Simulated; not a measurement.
NbRu:

```
CELL_PARAMETERS angstrom
3.00000 0.00000 0.00000
0.00000 3.00000 0.00000
0.00000 0.00000 3.38000
ATOMIC_POSITIONS crystal
Ru 0.50000 0.50000 0.50000
Nb 0.00000 0.00000 0.00000
```

Program: an electronic-structure code. Alike in all runs: potentials or basis built-in PAW; cell as given; k mesh 9 × 9 × 8.

Task: Order these runs on this cell by their pressure, lowest first.
A. level r2SCAN+D4; spin off; cutoff (eV) 500; smearing fermi-dirac 0.05 eV
B. level PBEsol+D3(BJ)+ATM; spin SOC, no magnetisation; cutoff (eV) 420; smearing cold 0.1 eV; driver chain
C. level r2SCAN+rVV10+U; spin off; U Nb d U = 8 eV, Ru d U = 5.3 eV; cutoff (eV) 500; smearing gaussian 0.15 eV; driver chain; hubbard projectors all-electron-atomic; double counting fll (the default)

Result: B (-1.1 GPa), C (4.5 GPa), A (8.5 GPa).

Caveats: pairwise dispersion overbinds metals, which lowers pressure and volume; the PAW data sets were made with another functional, which shifts forces and pressure a little (some runs); U without spin polarisation on a metal has little footing (some runs); the U is typed as a test and isn't derived for this compound (some runs); the PAW data sets come from PBE, with cores solved anew for the run's functional, which leaves a small shift of forces and pressure (some runs).

Timing: 3 timed runs behind this (inputs of 2 atoms) took 7.1 to 61 s of wall time each, on 2 threads of Arm Neoverse V1. The hosts were shared, so the times are rough. The program was a development build.
